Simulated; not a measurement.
The system is HfPbO3.

```
CELL_PARAMETERS angstrom
4.15548 0.00000 0.00000
0.00000 4.15548 0.00000
0.00000 0.00000 4.15548
ATOMIC_POSITIONS crystal
Pb 0.00000 0.00000 0.00000
Hf 0.50000 0.50000 0.50000
O 0.50000 0.50000 0.00000
O 0.50000 0.00000 0.50000
O 0.00000 0.50000 0.50000
```

The cell comes from a database or a generator and needn't be the stable form of this composition.

Base run:

```yaml
Program: an electronic-structure code
Functional: PBEsol
Potentials_or_basis: built-in PAW
Cutoff: 420 eV
Density_cutoff: 1680 eV
k_mesh: 7 × 7 × 7
Occupations: fermi-dirac, width 0.05 eV
Spin: no spin polarisation
```

Its results: band gap on the k mesh 2.62 eV, indirect (least direct gap 2.74 eV); pressure -4.4 GPa.

**Question.** The run is repeated on the same cell with these changes: functional from PBEsol to BLYP. What comes out?

**Answer.** Band gap on the k mesh 2.79 eV, indirect (least direct gap 2.93 eV); pressure 5.9 GPa.

BLYP binds less tightly than PBEsol, so the same cell stands under more pressure.

Caveats: spin-orbit coupling is left out, which as a rule narrows the gap of such compounds by several tenths of an eV; the PAW data sets come from PBE, with cores solved anew for the run's functional, which leaves a small shift of forces and pressure; odd divisions of the mesh miss points on the zone boundary, where band edges often lie, so the gap on the mesh can be too wide (some runs); the potentials were made for another functional, which shifts forces and pressure (some runs); the k mesh misses the band edges, so the gap on the mesh is wider than the one along the path (some runs).

Not every run made on this cell is shown here.

Of two timed runs behind this (inputs of 5 atoms), the shorter needed 5.6 s of wall time and the longer 6.6 s, on 1 to 2 threads of Arm Neoverse V2 or Intel Xeon at 2.3 GHz. Of these: BLYP band structure, 6.6 s on one thread. Launch command of the longer: `dft run input.yaml --threads 1 --pin off --max-ram 3584MiB --backend cpu --events-out ev --progress --plain --runs-dir out`. The hosts were shared, so the times are rough. The program was a development build.
